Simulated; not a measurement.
# AgCl — ³⁵Cl NMR of the central transition

Cell: an entry of the Crystallography Open Database (COD) (listed for 8.6 GPa) whose atoms were relaxed with PBE, the cell held.

```
Ag Cl
1.0
     3.53000    0.00000    0.00000
     0.00000    4.01100    0.00000
    -0.97255    0.00000    5.15201
Ag Cl
2 2
Direct
  0.13515 0.25000 0.20186
  0.86485 0.75000 0.79814
  0.33349 0.25000 0.72616
  0.66651 0.75000 0.27384
```

Atom numbers follow the list; atoms alike are taken as one site, whose name carries the number of the first.

All values are calculated (DFT, PBE, plane waves and PAW, scalar-relativistic, 420 eV cutoff, Γ-centred 10×8×7 k-points, Fermi–Dirac smearing 0.01 eV), not measured.

³⁵Cl has I = 3/2 and Q = -81.12 mb (Pyykkö 2018); at 7.05 T its Larmor frequency is ν₀ = 29.4 MHz. Only the quadrupole interaction is simulated: positions count from each site's isotropic chemical shift, and shift anisotropy, dipolar and J coupling are left out.

Question: What does the ³⁵Cl spectrum (static powder) show for each site?

Answer: 

```
site          first shell  C_Q (MHz)     η  P_Q (MHz)  δ_QIS (ppm)  breadth (kHz)
  Cl  6 Ag at 2.67–2.72 Å       7.67  0.14       7.69        -1705            291
```

δ_QIS = −(ν_Q²/30ν₀²)[I(I+1) − 3/4](1 + η²/3) × 10⁶ ppm with ν_Q = 3|C_Q|/[2I(2I−1)]; it falls as 1/B₀² in ppm, and the breadth as 1/B₀ in kHz.

At this cell the PBE pressure is 10 GPa, so with PBE the cell would grow if it were relaxed. Without spin–orbit coupling (the program notes it for Ag) the gradients can shift by some per cent, and by up to a factor of two, as the program warns.

The relaxation (4 steps) took 66 s of wall time (66 s of CPU time) and 0.64 GiB at its peak, on 1 thread of Arm Neoverse V2 (aarch64; 8 cores open to the job, memory cap 3.0 GiB, no GPU), a shared host with a load of 0.3 a core.
